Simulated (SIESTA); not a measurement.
The system is SiO2 (Cristobalite).

```xyz
12
Lattice="4.9820 0.0000 0.0000 0.0000 4.9820 0.0000 0.0000 0.0000 6.9630" Properties=species:S:1:pos:R:3 pbc="T T T"
Si    3.9805    1.0015    5.2222
Si    3.4925    3.4925    3.4815
Si    1.0015    3.9805    1.7408
Si    1.4895    1.4895    0.0000
O     0.5155    1.1951    5.7227
O     1.2959    3.0065    0.5004
O     4.4665    3.7869    2.2412
O     3.6861    1.9755    3.9819
O     3.0065    1.2959    6.4626
O     3.7869    4.4665    4.7218
O     1.9755    3.6861    2.9811
O     1.1951    0.5155    1.2403
```

Base run:

- Program: SIESTA 5.4.2
- Functional: PBE
- Potentials or basis: PseudoDojo 0.4 standard (PBE files)
- Basis: DZP (energy shift 0.003 Ry)
- Grid cutoff: 800 Ry
- Energy shift: 0.003 Ry
- k mesh: 6 × 6 × 4
- Occupations: fermi-dirac, width 0.05 eV
- Spin: no spin polarisation

Its results: band gap on the k mesh 6.09 eV, direct; pressure 8.5 GPa; largest force 0.766 eV/Å.

**Question.** The run is repeated on the same cell with these changes: functional from PBE to PBEsol; potentials or basis from PseudoDojo 0.4 standard (PBE files) to PseudoDojo 0.4 standard (PBEsol files). What comes out?

**Answer.** Band gap on the k mesh 6.04 eV, direct; pressure 6.0 GPa; largest force 0.643 eV/Å.

Caveats: the cell was measured hot, at 340 K; the basis of atomic orbitals isn't converged, which shifts pressures, moduli and gaps.

Not every run made on this cell is shown here.

Wall-clock times with 12 atoms in the input: PBEsol band structure, 2.5 min; PBE single point, 2.8 min. They ran on one thread of Arm Neoverse V1. Launch command: `siesta < SiO2.fdf > SiO2.out 2>&1`. The times give a sense of scale, and aren't a controlled comparison. The hosts were shared with other jobs, which can slow a run.
